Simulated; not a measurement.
**FeSi2 (Linzhiite) under changes of volume**

One of the cells (12.314 Å³/atom); the others are scaled copies at fixed shape and fractional positions:

```
CELL_PARAMETERS angstrom
2.68400 0.00000 0.00000
0.00000 2.68400 0.00000
0.00000 0.00000 5.12800
ATOMIC_POSITIONS crystal
Fe 0.00000 0.00000 0.00000
Si 0.50000 0.50000 0.73000
Si 0.50000 0.50000 0.27000
```

```yaml
Program: an electronic-structure code
Functional: r2SCAN
Potentials_or_basis: all-electron LAPW, scalar-relativistic
Cutoff: 264 eV (chosen from the basis error)
Basis_error_allowed: 0.002 eV/atom
k_mesh: 10 × 10 × 5
Occupations: fermi-dirac, width 0.05 eV
Spin: collinear spin, ferromagnetic start
Starting_moments: "[3.0, 0.0, 0.0] μB"
```

```tsv
volume (Å³/atom)	energy over the lowest point (meV/atom)	pressure (GPa)	largest force (eV/Å)
11.575	?	?	?
11.821	10.23	8.0	0.354
12.068	1.65	3.3	0.241
12.314	0.00	-1.0	0.136
12.560	4.57	-4.8	0.039
12.806	14.74	-8.3	0.051
13.053	29.91	-11.3	0.135
```

Task: What does the run at 11.575 Å³/atom give?

Result: Energy over the lowest point 26.56 meV/atom; pressure 13.3 GPa; largest force 0.477 eV/Å.

Worked out: A Birch-Murnaghan fit of order 3 (a polynomial in V^(-2/3)) to the other rows has its minimum at 12.25 Å³/atom with B0 = V·E''(V) = 207 GPa and B' = 4.4 at fixed shape and positions, which overstates the stiffness. It gives 26.54 meV/atom at 11.575 Å³/atom, against the run's 26.56, and -dE/dV = 13.3 GPa, against 13.3.

Energies are extrapolated to zero smearing.

Caveats: the starting moments weren't kept.

Run times: 7 timed runs behind this (r2SCAN single point; inputs of 3 atoms) took 23 to 25 s of wall time each (median 23 s), on 4 threads of Arm Neoverse V1. Launch command: `dft run input.yaml --threads 4 --pin off --max-ram 12288MiB --backend cpu --events-out ev --progress --plain --runs-dir out`. The hosts were shared, and the program was a development build.
